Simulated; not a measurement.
# TiAs (P6_3/mmc): band structure with r2SCAN

Aim: the band structure of TiAs with r2SCAN.

All numbers are computed with an electronic-structure code; they aren't measurements. Logs are shortened: lines on timing, memory, paths and dates and some standing lists are left out, and cuts for length are marked.

**1. The crystal as given**

Symmetry: P6_3/mmc, No. 194, hexagonal system. Conventional cell: a = 3.680 Å, b = 3.680 Å, c = 6.024 Å, α = 90.00°, β = 90.00°, γ = 120.00°. As (site symmetry -6m2) is surrounded by 6 Ti at 2.60 Å. Ti (site symmetry -3m) has 6 As at 2.60 Å as nearest neighbours.

The cell is a database's computed one.

**2. Band structure, r2SCAN, spin-orbit coupling, no magnetisation**

input.yaml

```yaml
crystal:
  lattice:
    - [3.6801875022, 0.0, 0.0]
    - [-1.8400937511, 3.1871358676, 0.0]
    - [0.0, 0.0, 6.02366704]
  atoms:
    - { symbol: As, position: [0.3333333333, 0.6666666667, 0.25] }
    - { symbol: As, position: [0.6666666667, 0.3333333333, 0.75] }
    - { symbol: Ti, position: [0.0, 0.0, 0.0] }
    - { symbol: Ti, position: [0.0, 0.0, 0.5] }
hamiltonian:
  xc: r2scan
  pseudopotentials: { kind: paw_fr }
magnetization:
  noncollinear: true
  spin_orbit: true
kpoints:
  mp_grid: { grid: [6, 6, 4] }
  band_path:
    path:
      - [[0.0, 0.0, 0.0], [0.5, 0.0, 0.0], [0.3333333333, 0.3333333333, 0.0], [0.0, 0.0, 0.0], [0.0, 0.0, 0.5], [0.5, 0.0, 0.5], [0.3333333333, 0.3333333333, 0.5], [0.0, 0.0, 0.5]]
      - [[0.5, 0.0, 0.5], [0.5, 0.0, 0.0]]
      - [[0.3333333333, 0.3333333333, 0.0], [0.3333333333, 0.3333333333, 0.5]]
    npoints: 14
scf:
  occupations: { method: fermi_dirac, width: 0.05 }
  n_extra_bands: 10
output:
  forces: true
  stress: true
  eigenvalues: true
  fatbands: true
```

Potentials or basis: built-in PAW.

On the command line:

```sh
$ dft run input.yaml --threads 2 --pin off --max-ram 5632MiB --backend cpu --events-out ev --progress --plain --runs-dir out
```

The program printed:

```text
Warning: RAYON_NUM_THREADS=2 ignored (pool sized by the plan → 2); use --threads N
scf.n_extra_bands = 10 over 54 filled bands (N_el = 54.0): the run solves 64 bands
Engine: dft, x86_64-unknown-linux-gnu
Pseudopotentials: kind: paw_fr
Pseudopotential: As, paw_fr, valence charge 15, recommended cutoff 500 eV (meta_gga), As.paw#standard-fr
Pseudopotential: Ti, paw_fr, valence charge 12, recommended cutoff 500 eV (meta_gga), Ti.paw#standard-fr
Functional definition: r2SCAN
  parameter k0 = 0.174
  parameter k1 = 0.065
  parameter a1 = 4.9479
  exchange = r2scan_x(k0 = k0, k1 = k1, a1 = a1)
  correlation = r2scan_c
non-collinear run that drives no moment, with spin-orbit: no starting moment large enough to seed its density (crystal.atoms[].spin), no starting occupations that ask for one, no magnetisation constraint and no magnetic field, so the semilocal B_xc is pinned to zero
Crystal: 4 atoms, lattice volume = 70.653 Å³
Basis set: ecut = 500 eV, 1785 PW (Γ), exchange–correlation on 108×108×180 points (64 copies of the dense FFT grid, shifted against one another)
Bands: 64, of which v1, the nominal top of the filled ones, is band 54 counted from 1 (53 counted from 0)
Symmetry: 24 space group operations + 24 with time reversal
Magnetic group: BNS 194.264 (UNI 1494), of the structure as read, at distance tolerance 4.1e-5 Å
k-points: 21 of 144
Projection manifold: j_resolved (fully-relativistic pseudo-atomic orbitals)
Non-local potential: As, projectors of the file, l = 0: 2, l = 1: 4, l = 2: 6, l = 3: 2
Non-local potential: Ti, projectors of the file, l = 0: 3, l = 1: 4, l = 2: 6, l = 3: 2
PAW form: soft (Blöchl's): semilocal exchange-correlation on the pseudo side does not see the compensation charge
PAW frozen core: As, regenerated for the run's functional (the file was generated under x = pbe(κ = 0.804, μ = 0.2195149727645171), c = pbe(β = 0.06672455060314922))
PAW frozen core: Ti, regenerated for the run's functional (the file was generated under x = pbe(κ = 0.804, μ = 0.2195149727645171), c = pbe(β = 0.06672455060314922))
PAW one-centre angular grid: As, 590 points (default); XC on 257 of its mesh's 2695 points in the sphere
PAW one-centre angular grid: Ti, 590 points (default); XC on 323 of its mesh's 2605 points in the sphere
Initial density: superposition of atomic densities (chi_scale 0.1, normalization cell, long waves kept (reshape's long-wave potential 0.00 eV rms))
Initial wavefunctions: pseudopotential atomic-orbital guess
Functional: x = r2scan, c = r2scan; τ floored in thin density (d = 2e-4 eV/Å³)
iter 1 solved again at ethr=2.31e-3 eV; its pass at ethr=3.10e-3 eV (dr2=1.25e0 eV) is discarded
SCF iter   1: F=—  HF=-14734.499541 eV  |F-HF|=—  |Δ(HF+E_count)|=         —  Δρ=3.91e-2  dr2=1.25e0  dr2_τ=8.32e-3  dr2_m=0.00e0 (ungated)  ethr=2.31e-3  |M|=0.00e0 ∫|m|=0.00e0 μB  |m|>n=0.0e0 m-floor=0.0e0 τ_xc=0.0e0  β_m=0.30  ⟨swp⟩=1.0  Hψ=3509  notcnv=0
preconditioner: auto → Kerker (q_TF=auto, 2.609 Å⁻¹)  [metal: Δε(μ)=0.010 eV  Ē_g=5.972 eV  σ=0.050 eV  W_gap=0.05  n_scr=22 (ndim 8)  ℏωp=18.7 eV  f_vac=0.000  D(μ)=3.02/eV (n_scr^D=22)]
spin=Noncollinear: Kerker preconditioning applied to the charge; magnetization (m_x, m_y, m_z) channels mix plain (no charge-response kernel on spin).
SCF iter   2: F=—  HF=-14734.569012 eV  |F-HF|=—  |Δ(HF+E_count)|=   6.95e-2  Δρ=2.97e-2  dr2=6.48e-1  dr2_τ=1.09e-3  dr2_m=0.00e0 (ungated)  ethr=2.31e-3  |M|=0.00e0 ∫|m|=0.00e0 μB  |m|>n=0.0e0 m-floor=0.0e0 τ_xc=0.0e0  β_m=0.65  ⟨swp⟩=2.0  Hψ=779  notcnv=0
SCF iter   3: F=—  HF=-14734.610161 eV  |F-HF|=—  |Δ(HF+E_count)|=   4.11e-2  Δρ=1.01e-2  dr2=1.04e-1  dr2_τ=1.63e-3  dr2_m=0.00e0 (ungated)  ethr=1.20e-3  |M|=0.00e0 ∫|m|=0.00e0 μB  |m|>n=0.0e0 m-floor=0.0e0 τ_xc=0.0e0  β_m=0.65  ⟨swp⟩=2.5  Hψ=1048  notcnv=0  defer=2
SCF iter   4: F=—  HF=-14734.607784 eV  |F-HF|=—  |Δ(HF+E_count)|=   2.38e-3  Δρ=3.18e-3  dr2=8.26e-3  dr2_τ=3.78e-5  dr2_m=0.00e0 (ungated)  ethr=1.93e-4  |M|=0.00e0 ∫|m|=0.00e0 μB  |m|>n=0.0e0 m-floor=0.0e0 τ_xc=0.0e0  β_m=0.80  ⟨swp⟩=2.3  Hψ=1052  notcnv=0  defer=2
SCF iter   5: F=—  HF=-14734.610421 eV  |F-HF|=—  |Δ(HF+E_count)|=   2.64e-3  Δρ=1.13e-3  dr2=1.18e-3  dr2_τ=7.67e-6  dr2_m=0.00e0 (ungated)  ethr=1.53e-5  |M|=0.00e0 ∫|m|=0.00e0 μB  |m|>n=0.0e0 m-floor=0.0e0 τ_xc=0.0e0  β_m=0.86  ⟨swp⟩=2.1  Hψ=945  notcnv=0  defer=2
SCF iter   6: F=—  HF=-14734.610825 eV  |F-HF|=—  |Δ(HF+E_count)|=   4.05e-4  Δρ=4.68e-4  dr2=1.84e-4  dr2_τ=1.45e-6  dr2_m=0.00e0 (ungated)  ethr=2.18e-6  |M|=0.00e0 ∫|m|=0.00e0 μB  |m|>n=0.0e0 m-floor=0.0e0 τ_xc=0.0e0  β_m=0.81  ⟨swp⟩=2.0  Hψ=1199  notcnv=0  defer=2
SCF iter   7: F=—  HF=-14734.610794 eV  |F-HF|=—  |Δ(HF+E_count)|=   3.09e-5  Δρ=1.48e-4  dr2=1.41e-5  dr2_τ=1.64e-7  dr2_m=0.00e0 (ungated)  ethr=3.41e-7  |M|=0.00e0 ∫|m|=0.00e0 μB  |m|>n=0.0e0 m-floor=0.0e0 τ_xc=0.0e0  β_m=0.91  ⟨swp⟩=2.0  Hψ=1197  notcnv=0  defer=2
SCF iter   8: F=—  HF=-14734.610811 eV  |F-HF|=—  |Δ(HF+E_count)|=   1.70e-5  Δρ=3.78e-5  dr2=1.00e-6  dr2_τ=6.50e-9  dr2_m=0.00e0 (ungated)  ethr=2.62e-8  |M|=0.00e0 ∫|m|=0.00e0 μB  |m|>n=0.0e0 m-floor=0.0e0 τ_xc=0.0e0  β_m=0.95  ⟨swp⟩=2.0  Hψ=888  notcnv=0  defer=2
SCF iter   9: F=—  HF=-14734.610812 eV  |F-HF|=—  |Δ(HF+E_count)|=   2.57e-7  Δρ=1.26e-5  dr2=1.47e-7  dr2_τ=3.46e-10  dr2_m=0.00e0 (ungated)  ethr=1.85e-9  |M|=0.00e0 ∫|m|=0.00e0 μB  |m|>n=0.0e0 m-floor=0.0e0 τ_xc=0.0e0  β_m=0.98  ⟨swp⟩=3.0  Hψ=1267  notcnv=0  defer=2
SCF iter  10: F=-14734.610812 eV  HF=-14734.610812 eV  |F-HF|=8.55e-11  |Δ(HF+E_count)|=   3.47e-8  Δρ=2.78e-6  dr2=4.71e-9  dr2_τ=4.78e-11  dr2_m=0.00e0 (ungated)  ethr=1.85e-10  |M|=0.00e0 ∫|m|=0.00e0 μB  |m|>n=0.0e0 m-floor=0.0e0 τ_xc=0.0e0  ⟨swp⟩=4.6  Hψ=2010  notcnv=0
SCF 1 converged in 10 iterations: F = -14734.610812 eV  dr2 = 4.71e-9
NSCF: frozen V_eff on 129 k-points
SCF converged after 10 iterations
Magnetization: |M| = 0.0000 μB,  M = (+0.0000, +0.0000, +0.0000) μB
Absolute magnetization: 0.0000 μB (∫|m|)
  site 0: m = (+0.0000, +0.0000, +0.0000) μB, |m| = 0.0000 μB  (R = 1.07 Å)
  site 1: m = (+0.0000, +0.0000, +0.0000) μB, |m| = 0.0000 μB  (R = 1.07 Å)
  site 2: m = (+0.0000, +0.0000, +0.0000) μB, |m| = 0.0000 μB  (R = 1.07 Å)
  site 3: m = (+0.0000, +0.0000, +0.0000) μB, |m| = 0.0000 μB  (R = 1.07 Å)
Free energy (F): -14734.610812 eV
Harris-Foulkes:  -14734.610812 eV  (|F-HF|=8.55e-11)
Internal energy: -14734.585444 eV  (E = F + TS)
E sigma→0 (E₀):  -14734.598128 eV
Entropy (-TS):   -0.025368 eV (-6.342 meV/atom)
Fermi energy:    13.393466 eV
--- Per-component energies (eV) ---
  E_band       = -750.970699
  E_kinetic    = 755.296636
  E_local      = -4718.934291  (includes V_loc(G=0)·N_el)
  E_nonlocal   = -1324.350676
  E_hartree    = 2435.115020
  E_xc         = -337.594782
  E_vxc        = -438.626090  (∫ρ·V_xc dr)
  E_paw        = -5802.525959  (= ΣΔE_a)
  E_vpaw       = 78.441161  (= ΣTr[D̂ρ^β])
  E_aug_tail   = 0.000158  (compensation charges beyond the density's cutoff)
  E_vtau       = 26.974791  (kinetic-family band-sum trace: ∫τ·v_τ [+ j·A + Jᵃ·Aᵃ] dr)
  E_ewald      = -5738.202728
  E_core_change = -3.388823  (= ΣΔE_core)
  E_smearing   = -0.025368  (= −TS)
  E_closure    = -0.000000  (closes the sum)
  Σ components = -14734.610812   (vs F -14734.610812, Δ=0.00e0)
--- Forces (eV/Å), atoms counted from 1 ---
  atom   1  As     0.00000000    -0.00000000     0.00000000
  atom   2  As     0.00000000     0.00000000     0.00000000
  atom   3  Ti     0.00000000     0.00000000     0.00000000
  atom   4  Ti    -0.00000000     0.00000000     0.00000000
  max |Σ_I F_I| component: 1.16e-18 eV/Å
--- Stress (GPa, compression-positive) ---
       -0.552051      -0.000000       0.000000
        0.000000      -0.552051       0.000000
        0.000000       0.000000       0.313388
  P = ⅓ Tr σ = -0.2636 GPa (-2.636 kbar)
--- Band table (eV; the first three rows and the last of 21) ---
  k-point 0: bands = ["-46.4998", "-46.4998", "-46.4704", "-46.4704", "-23.2139", "-23.2139", "-23.2069", "-23.2069", "-23.2060", "-23.2060", "-23.1948", "-23.1948", "-22.5145", "-22.5145", "-22.5082", "-22.5082", "-22.5001", "-22.5001", "-22.4787", "-22.4787", "-22.4749", "-22.4749", "-22.4621", "-22.4621", "-22.1189", "-22.1189", "-22.0668", "-22.0668", "-21.5287", "-21.5287", "-21.5063", "-21.5063", "-21.4883", "-21.4883", "-21.2908", "-21.2908", "-0.1353", "-0.1353", "2.0720", "2.0720", "7.0210", "7.0210", "10.1700", "10.1700", "10.2744", "10.2744", "11.8985", "11.8985", "13.2200", "13.2200", "13.2254", "13.2254", "13.2797", "13.2797", "13.3041", "13.3041", "13.7472", "13.7472", "14.1245", "14.1245", "14.1514", "14.1514", "14.9784", "14.9784"]
  k-point 1: bands = ["-46.4955", "-46.4955", "-46.4747", "-46.4747", "-23.2128", "-23.2128", "-23.2072", "-23.2072", "-23.2052", "-23.2052", "-23.1966", "-23.1966", "-22.5127", "-22.5127", "-22.5082", "-22.5082", "-22.4969", "-22.4969", "-22.4818", "-22.4818", "-22.4733", "-22.4733", "-22.4642", "-22.4642", "-22.1089", "-22.1089", "-22.0723", "-22.0723", "-21.5227", "-21.5227", "-21.4942", "-21.4942", "-21.4786", "-21.4786", "-21.3258", "-21.3258", "0.0953", "0.0953", "1.5896", "1.5896", "7.8447", "7.8447", "10.4069", "10.4069", "10.5106", "10.5106", "11.3692", "11.3692", "12.1873", "12.1873", "12.2755", "12.2755", "13.3938", "13.3938", "13.3959", "13.3959", "13.7480", "13.7480", "14.3239", "14.3239", "14.3449", "14.3449", "15.6013", "15.6013"]
  k-point 2: bands = ["-46.4851", "-46.4851", "-46.4851", "-46.4851", "-23.2101", "-23.2101", "-23.2101", "-23.2101", "-23.2009", "-23.2009", "-23.2009", "-23.2009", "-22.5095", "-22.5095", "-22.5095", "-22.5095", "-22.4894", "-22.4894", "-22.4894", "-22.4894", "-22.4689", "-22.4689", "-22.4689", "-22.4689", "-22.0884", "-22.0884", "-22.0884", "-22.0884", "-21.5084", "-21.5084", "-21.5084", "-21.5084", "-21.4058", "-21.4058", "-21.4058", "-21.4058", "0.7372", "0.7372", "0.7372", "0.7372", "9.6377", "9.6377", "9.6377", "9.6377", "11.1010", "11.1010", "11.1010", "11.1010", "11.2006", "11.2006", "11.2006", "11.2006", "13.8460", "13.8460", "13.8460", "13.8460", "13.8475", "13.8475", "13.8475", "13.8475", "14.3798", "14.3798", "14.3798", "14.3798"]
  k-point 20: bands = ["-46.4801", "-46.4801", "-46.4801", "-46.4801", "-23.2125", "-23.2125", "-23.2109", "-23.2109", "-23.1967", "-23.1967", "-23.1956", "-23.1956", "-22.5399", "-22.5399", "-22.4959", "-22.4959", "-22.4828", "-22.4828", "-22.4739", "-22.4739", "-22.4669", "-22.4669", "-22.4613", "-22.4613", "-22.1478", "-22.1478", "-22.0978", "-22.0978", "-21.5696", "-21.5696", "-21.5536", "-21.5536", "-21.3945", "-21.3945", "-21.3897", "-21.3897", "2.1628", "2.1628", "2.1713", "2.1713", "8.3476", "8.3476", "8.4091", "8.4091", "9.1187", "9.1187", "9.2363", "9.2363", "10.4036", "10.4036", "10.4321", "10.4321", "13.7188", "13.7188", "13.7230", "13.7230", "14.3429", "14.3429", "14.3525", "14.3525", "15.1955", "15.1955", "15.2111", "15.2111"]
```

Wall time 35 s (2 threads of AMD EPYC 9R45 (Zen 5), shared host); peak memory 1.1 GiB.

Results:

```
Free energy            : -14734.6108 eV
Pressure               : -0.3 GPa
Band gap on the k mesh : none (metal or under the smearing width)
```

Levels at the corners of the path, in eV from the Fermi level:
```
point  band 52  band 53  band 54  band 55  band 56  band 57
    Γ    -0.17    -0.11    -0.11    -0.09    -0.09     0.35
    M    -1.72    -1.60    -1.60     0.66     0.66     1.00
    K    -2.66     0.25     0.25     0.89     0.89     0.94
    Γ    -0.17    -0.11    -0.11    -0.09    -0.09     0.35
    A    -2.19     0.45     0.45     0.45     0.45     0.45
    L    -2.58    -0.32    -0.32    -0.32    -0.32     1.28
    H    -2.96     0.33     0.33     0.33     0.33     0.95
    A    -2.19     0.45     0.45     0.45     0.45     0.45
    L    -2.58    -0.32    -0.32    -0.32    -0.32     1.28
    M    -1.72    -1.60    -1.60     0.66     0.66     1.00
    K    -2.66     0.25     0.25     0.89     0.89     0.94
    H    -2.96     0.33     0.33     0.33     0.33     0.95
```

Caveat: the PAW data sets come from PBE, with cores solved anew for the run's functional, which leaves a small shift of forces and pressure.
